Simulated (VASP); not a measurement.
# CoO2 (C2/m) in VASP: a series of runs

One crystal, CoO2, is run at these levels: PBE; tasks: single point.

All numbers are computed with VASP 6.6.1; they aren't measurements. Logs are shortened: lines on timing, memory, paths and dates and some standing lists are left out, and cuts for length are marked.

**1. The structure**

It takes space group C2/m (No. 12, monoclinic). Conventional cell: a = 4.824 Å, b = 2.775 Å, c = 8.498 Å, α = 90.00°, β = 100.77°, γ = 90.00°. Around Co (site symmetry 2/m) lie 6 O at 1.86 Å. O (site symmetry m) has 3 Co at 1.86 Å as nearest neighbours.

The cell comes from a database or a generator and needn't be the stable form of this composition.

**2. Single point, PBE, collinear spin, typed start**

Input file INCAR:

```
ALGO = Normal
EDIFF = 1E-7
ENCUT = 520
GGA = PE
ISIF = 2
ISMEAR = 0
ISPIN = 2
LASPH = T
LCHARG = F
LMAXMIX = 4
LORBIT = 11
LREAL = F
LWAVE = F
MAGMOM = 3 0 0
NBANDS = 22
NELM = 150
PREC = Accurate
SIGMA = 0.1
```

Input file KPOINTS:

```
k-points
0
Gamma
  6 6 2
```

Input file POSCAR:

```
CoO2
1.0
    2.4118435599     -1.3875259353      0.0000000000
    2.4118435599      1.3875259353      0.0000000000
   -1.5885917933      0.0000000000      8.3478301002
Co O
1 2
Direct
    0.0000000000      0.0000000000      0.0000000000
    0.6299362400      0.6299362400      0.8878767600
    0.3700637600      0.3700637600      0.1121232400
```

Potentials or basis: VASP PAW PBE potentials, release 64 (Co, O).

Run with:

```bash
$ cat potpaw_PBE.64/Co/POTCAR potpaw_PBE.64/O/POTCAR > POTCAR
$ mpirun -np 1 vasp_std > vasp.out
```

OUTCAR:

```text
EDIFF = 1E-7
   ENCUT = 520
   GGA = PE
   ISIF = 2
   ISMEAR = 0
   ISPIN = 2
   LASPH = T
   LORBIT = 11
   LREAL = F
   NELM = 150
   PREC = Accurate

 ion  position               nearest neighbor table
   1  0.000  0.000  0.000-   2 1.86   2 1.86   3 1.86   3 1.86   2 1.86   3 1.86
   2  0.630  0.630  0.888-   1 1.86   1 1.86   1 1.86
   3  0.370  0.370  0.112-   1 1.86   1 1.86   1 1.86

  LATTYP: Found a base centered monoclinic cell.
 ALAT       =     4.8236871198
 B/A-ratio  =     0.5752968221
 C/A-ratio  =     1.7616483251
 COS(beta)  =    -0.1869450495

  Lattice vectors:

 A1 = (   2.4118435599,  -1.3875259353,   0.0000000000)
 A2 = (   2.4118435599,   1.3875259353,   0.0000000000)
 A3 = (  -1.5885917933,   0.0000000000,   8.3478301002)

Analysis of symmetry for initial positions (statically):
=====================================================================
 Subroutine PRICEL returns:
 Original cell was already a primitive cell.

 Routine SETGRP: Setting up the symmetry group for a
 base centered monoclinic supercell.

 Subroutine GETGRP returns: Found  4 space group operations
 (whereof  4 operations were pure point group operations)
 out of a pool of  4 trial point group operations.

The static configuration has the point symmetry C_2h.

Analysis of symmetry for dynamics (positions and initial velocities):
=====================================================================
 Subroutine PRICEL returns:
 Original cell was already a primitive cell.

 Routine SETGRP: Setting up the symmetry group for a
 base centered monoclinic supercell.

 Subroutine GETGRP returns: Found  4 space group operations
 (whereof  4 operations were pure point group operations)
 out of a pool of  4 trial point group operations.

The dynamic configuration has the point symmetry C_2h.

Analysis of structural, dynamic, and magnetic symmetry:
=====================================================================
 Subroutine PRICEL returns:
 Original cell was already a primitive cell.

 Routine SETGRP: Setting up the symmetry group for a
 base centered monoclinic supercell.

 Subroutine GETGRP returns: Found  4 space group operations
 (whereof  4 operations were pure point group operations)
 out of a pool of  4 trial point group operations.

The overall configuration has the point symmetry C_2h.

 Subroutine INISYM returns: Found  4 space group operations
 (whereof  4 operations are pure point group operations),
 and found     1 'primitive' translations
[... 121 lines left out ...]
   LORBIT       =     11    0 simple, 1 ext, 2 COOP (PROOUT), +10 PAW based schemes
   GGA     = PE    functional components
   LHFCALC =     F    Hartree Fock is set to
   AEXX    =    0.0000 exact exchange contribution
   IVDW    =     0    specifies the selected vdW correction
   LEPSILON=     F    determine dielectric tensor
   LRPA    =     F    only Hartree local field effects (RPA)
 spin polarized calculation
 Gauss-broadening in eV      SIGMA  =   0.10
  energy-cutoff  :      520.00
  volume of cell :       55.87
 maximum number of plane-waves:      1520
 NGX is ok and might be reduce to    24
   NGX = 11   NGY = 11   NGZ = 31

 number of electron      21.0000000 magnetization       1.0000072

 Free energy of the ion-electron system (eV)
  ---------------------------------------------------
  ext. energy  EPLUGINS =         0.00000000
  ---------------------------------------------------
  free energy    TOTEN  =       -19.54968017 eV

  energy without entropy =      -19.53735954  energy(sigma->0) =      -19.54351985

 E-fermi :  -1.4949     XC(G=0):  -6.8441

 val. band max:       -1.5012035165   @ k =  -0.3333   0.3333   0.5000
 cond. band min:      -1.4243829796   @ k =   0.3333   0.1667   0.5000
 fundamental gap:      0.0768205369
 Fermi energy:        -1.4948512221

 spin component 1

 k-point     1 :       0.0000    0.0000    0.0000
  band No.  band energies     occupation
      1     -21.5149      1.00000
      2     -19.1631      1.00000
      3      -7.4754      1.00000
      4      -7.3294      1.00000
      5      -7.3154      1.00000
      6      -3.6369      1.00000
[... 589 lines left out ...]
     21      16.1330      0.00000
     22      17.1809      0.00000

 [... further k-points ...]

 spin component 2

 k-point     1 :       0.0000    0.0000    0.0000
  band No.  band energies     occupation
      1     -21.3449      1.00000
      2     -18.9746      1.00000
      3      -7.0187      1.00000
      4      -7.0102      1.00000
      5      -7.0055      1.00000
      6      -3.1230      1.00000
[... 589 lines left out ...]
     21      16.2485      0.00000
     22      17.2865      0.00000

 [... further k-points ...]

------------------------ aborting loop because EDIFF is reached ----------------------------------------

  FORCE on cell =-STRESS in cart. coord.  units (eV):
  Direction    XX          YY          ZZ          XY          YZ          ZX
  --------------------------------------------------------------------------------------
  -------------------------------------------------------------------------------------
  Total        1.3626849      1.5114461      0.5417289      0.0000000      0.0000000     -0.0088506
  in kB       39.0761865     43.3420466     15.5345511      0.0000000      0.0000000     -0.2537976
  external PRESSURE =      32.6509281 kB  Pullay stress =       0.0000000 kB

 VOLUME and BASIS-vectors are now :
 -----------------------------------------------------------------------------
  energy-cutoff  :      520.00
  volume of cell :       55.87
      direct lattice vectors                 reciprocal lattice vectors
     2.411843560 -1.387525935  0.000000000     0.207310295 -0.360353625  0.039451142
     2.411843560  1.387525935  0.000000000     0.207310295  0.360353625  0.039451142
    -1.588591793  0.000000000  8.347830100     0.000000000  0.000000000  0.119791609

 POSITION                                       TOTAL-FORCE (eV/Angst)
 -----------------------------------------------------------------------------------
      0.00000      0.00000      0.00000         0.000000      0.000000      0.000000
      1.62814      0.00000      7.41184         0.004652      0.000000     -0.315284
      1.60695      0.00000      0.93599        -0.004652      0.000000      0.315284
 -----------------------------------------------------------------------------------
    total drift:                                0.000000     -0.000000      0.000000

  FREE ENERGIE OF THE ION-ELECTRON SYSTEM (eV)
  ---------------------------------------------------
  free  energy   TOTEN  =       -19.5496801685 eV

  energy  without entropy=      -19.5373595359  energy(sigma->0) =      -19.54351985

 total charge

# of ion       s       p       d       tot
------------------------------------------
    1        0.487   0.790   7.240   8.517
    2        1.589   3.363   0.000   4.952
    3        1.589   3.363   0.000   4.952
--------------------------------------------------
tot          3.666   7.515   7.240  18.421

 magnetization (x)

# of ion       s       p       d       tot
------------------------------------------
    1        0.007   0.022   0.728   0.757
    2        0.002   0.102   0.000   0.104
    3        0.002   0.102   0.000   0.104
--------------------------------------------------
tot          0.010   0.226   0.728   0.965
```

OSZICAR:

```text
N       E                     dE             d eps       ncg     rms          rms(c)
DAV:   1     0.169008921206E+03    0.16901E+03   -0.96990E+03  2288   0.940E+02
DAV:   2    -0.958513187739E+01   -0.17859E+03   -0.16149E+03  2508   0.252E+02
DAV:   3    -0.266034017377E+02   -0.17018E+02   -0.16731E+02  2814   0.872E+01
[... 14 lines left out ...]
DAV:  18    -0.195496785058E+02   -0.25857E-05   -0.70568E-07  2636   0.714E-03    0.929E-03
DAV:  19    -0.195496794510E+02   -0.94518E-06   -0.18507E-07  2076   0.522E-03    0.656E-03
DAV:  20    -0.195496800328E+02   -0.58179E-06   -0.14957E-07  2148   0.256E-03    0.335E-03
DAV:  21    -0.195496801542E+02   -0.12148E-06   -0.32762E-08  2090   0.154E-03    0.920E-04
DAV:  22    -0.195496801685E+02   -0.14227E-07   -0.37900E-09  2198   0.912E-04
   1 F= -.19549680E+02 E0= -.19543520E+02  d E =-.123206E-01  mag=     1.0000
```

stdout:

```text
POSCAR found type information on POSCAR CoO
 POSCAR found :  2 types and       3 ions
 scaLAPACK will be used
 LDA part: xc-table for (Slater+PW92), standard interpolation
 POSCAR, INCAR and KPOINTS ok, starting setup
 FFT: planning ... GRIDC
 FFT: planning ... GRID_SOFT
 FFT: planning ... GRID
 WAVECAR not read
 entering main loop
```

It took 39 s on 1 thread of Intel Xeon 6975P-C (Granite Rapids), shared host; peak memory 0.24 GiB.

What came out:

| Quantity | Value |
| --- | --- |
| Free energy | -19.5497 eV |
| Pressure | 3.3 GPa |
| Largest force | 0.315 eV/Å |
| Band gap on the k mesh | none (metal or under the smearing width) |
| Net moment | 1.00 μB per cell |
| Site moments | Co +0.76; O +0.10 μB |
| Valence electrons inside the program's atomic spheres | Co 8.52; O 4.95 |

Forces in eV/Å, atoms in the order of the input:
```
Co   0.000  0.000  0.000
O    0.005  0.000 -0.315
O   -0.005  0.000  0.315
```

Caveat: the k mesh is coarse (spacing up to 0.44 Å⁻¹), so the values aren't converged; a cell with one magnetic atom can't hold antiferromagnetic order, which such compounds often take; semilocal functionals often make such compounds metallic where correlation or magnetic order opens a gap, which also shifts bond lengths.

**3. Single point, PBE, collinear spin, typed start**

Input file INCAR:

```
PREC = Accurate
ENCUT = 520
EDIFF = 1E-6
ISMEAR = 0
SIGMA = 0.1
LREAL = False
LASPH = True
NELM = 150
ALGO = Normal
ISIF = 2
LWAVE = False
LCHARG = False
ISPIN = 2
MAGMOM = 0.78 0.11 0.11
LORBIT = 11
LMAXMIX = 4
GGA = PE
NBANDS = 22
```

Input file KPOINTS:

```
Automatic mesh
0
Gamma
  6 6 2
```

POSCAR is that of step 2.

Potentials or basis: VASP PAW PBE potentials, release 64 (Co, O).

Run with:

```bash
$ cat potpaw_PBE.64/Co/POTCAR potpaw_PBE.64/O/POTCAR > POTCAR
$ mpirun -np 1 vasp_std > vasp.out
```

OUTCAR:

```text
PREC = Accurate
   ENCUT = 520
   EDIFF = 1E-6
   ISMEAR = 0
   LREAL = False
   LASPH = True
   NELM = 150
   ISIF = 2
   ISPIN = 2
   LORBIT = 11
   GGA = PE

 ion  position               nearest neighbor table
   1  0.000  0.000  0.000-   2 1.86   2 1.86   3 1.86   3 1.86   2 1.86   3 1.86
   2  0.630  0.630  0.888-   1 1.86   1 1.86   1 1.86
   3  0.370  0.370  0.112-   1 1.86   1 1.86   1 1.86

  LATTYP: Found a base centered monoclinic cell.
 ALAT       =     4.8236871198
 B/A-ratio  =     0.5752968221
 C/A-ratio  =     1.7616483251
 COS(beta)  =    -0.1869450495

  Lattice vectors:

 A1 = (   2.4118435599,  -1.3875259353,   0.0000000000)
 A2 = (   2.4118435599,   1.3875259353,   0.0000000000)
 A3 = (  -1.5885917933,   0.0000000000,   8.3478301002)

Analysis of symmetry for initial positions (statically):
=====================================================================
[... 1400 lines left out ...]
     21      16.2263      0.00000
     22      17.2609      0.00000

 [... further k-points ...]

------------------------ aborting loop because EDIFF is reached ----------------------------------------

  FORCE on cell =-STRESS in cart. coord.  units (eV):
  Direction    XX          YY          ZZ          XY          YZ          ZX
  --------------------------------------------------------------------------------------
  -------------------------------------------------------------------------------------
  Total        1.3770322      1.5234509      0.5841982      0.0000000      0.0000000     -0.0045416
  in kB       39.4876075     43.6862946     16.7523960      0.0000000      0.0000000     -0.1302335
  external PRESSURE =      33.3087661 kB  Pullay stress =       0.0000000 kB

 VOLUME and BASIS-vectors are now :
 -----------------------------------------------------------------------------
  energy-cutoff  :      520.00
  volume of cell :       55.87
      direct lattice vectors                 reciprocal lattice vectors
     2.411843560 -1.387525935  0.000000000     0.207310295 -0.360353625  0.039451142
     2.411843560  1.387525935  0.000000000     0.207310295  0.360353625  0.039451142
    -1.588591793  0.000000000  8.347830100     0.000000000  0.000000000  0.119791609

 POSITION                                       TOTAL-FORCE (eV/Angst)
 -----------------------------------------------------------------------------------
      0.00000      0.00000      0.00000         0.000000      0.000000      0.000000
      1.62814      0.00000      7.41184         0.004039      0.000000     -0.314489
      1.60695      0.00000      0.93599        -0.004039      0.000000      0.314489
 -----------------------------------------------------------------------------------
    total drift:                                0.000000     -0.000000      0.000000

  FREE ENERGIE OF THE ION-ELECTRON SYSTEM (eV)
  ---------------------------------------------------
  free  energy   TOTEN  =       -19.5496667295 eV

  energy  without entropy=      -19.5373488983  energy(sigma->0) =      -19.54350781

 total charge

# of ion       s       p       d       tot
------------------------------------------
    1        0.487   0.790   7.240   8.518
    2        1.589   3.363   0.000   4.952
    3        1.589   3.363   0.000   4.952
--------------------------------------------------
tot          3.666   7.515   7.240  18.421

 magnetization (x)

# of ion       s       p       d       tot
------------------------------------------
    1        0.007   0.022   0.728   0.757
    2        0.002   0.102   0.000   0.104
    3        0.002   0.102   0.000   0.104
--------------------------------------------------
tot          0.010   0.227   0.728   0.965
```

It took 29 s on 1 thread of Intel Xeon 6975P-C (Granite Rapids), shared host; peak memory 0.24 GiB.

What came out:

```yaml
Free_energy: -19.5497 eV
Pressure: 3.3 GPa
Largest_force: 0.315 eV/Å
Band_gap_on_the_k_mesh: none (metal or under the smearing width)
Net_moment: 1.00 μB per cell
Site_moments: Co +0.76; O +0.10 μB
Valence_electrons_inside_the_program's_atomic_spheres: Co 8.52; O 4.95
```

Forces in eV/Å, atoms in the order of the input:
```
Co   0.000  0.000  0.000
O    0.004  0.000 -0.314
O   -0.004  0.000  0.314
```

Caveat: the k mesh is coarse (spacing up to 0.44 Å⁻¹), so the values aren't converged; a cell with one magnetic atom can't hold antiferromagnetic order, which such compounds often take; semilocal functionals often make such compounds metallic where correlation or magnetic order opens a gap, which also shifts bond lengths. With open d or f shells a metallic result of PBE can be an artefact of self-interaction; +U or a hybrid may open a gap.

(Continued in part 2 of 2.)
